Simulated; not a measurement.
The system is InP.

```
In P
1.0
     4.16811    0.00000    0.00000
    -2.08406    3.60969    0.00000
     0.00000    0.00000    6.83999
In P
2 2
Direct
  0.33333 0.66667 0.00020
  0.66667 0.33333 0.50020
  0.33333 0.66667 0.37480
  0.66667 0.33333 0.87480
```

Measurements of this composition are mostly on another form, of space group No. 216.

Base run:

- Program: an electronic-structure code
- Functional: PBE
- Potentials or basis: built-in PAW
- Cutoff: 420 eV (not typed: the program's choice for these potentials)
- k mesh: 7 × 7 × 4
- Occupations: gaussian, width 0.029 eV
- Spin: no spin polarisation

Its results: band gap on the k mesh 0.66 eV, direct; pressure 1.7 GPa.

Problem. The run is repeated on the same cell with these changes: functional from PBE to LDA; occupations from gaussian, width 0.029 eV to gaussian, width 0.05 eV. What comes out?

Solution. Band gap on the k mesh 0.42 eV, direct; pressure -2.6 GPa.

Caveats: odd divisions of the mesh miss points on the zone boundary, where band edges often lie, so the gap on the mesh can be too wide; spin-orbit coupling is left out, which moves the levels of the heavy elements; the PAW data sets come from PBE, with cores solved anew for the run's functional, which leaves a small shift of forces and pressure (some runs).

Wall time of the runs with 4 atoms in the input: LDA single point, 5.3 s; PBE single point, 7.5 s. They ran on 2 threads of AMD EPYC (Zen 3). Launch command: `dft run input.yaml --threads 2 --pin off --max-ram 5632MiB --backend cpu --events-out ev --progress --plain --runs-dir out`. The times give a sense of scale, and aren't a controlled comparison. The hosts were shared, and the program was a development build.
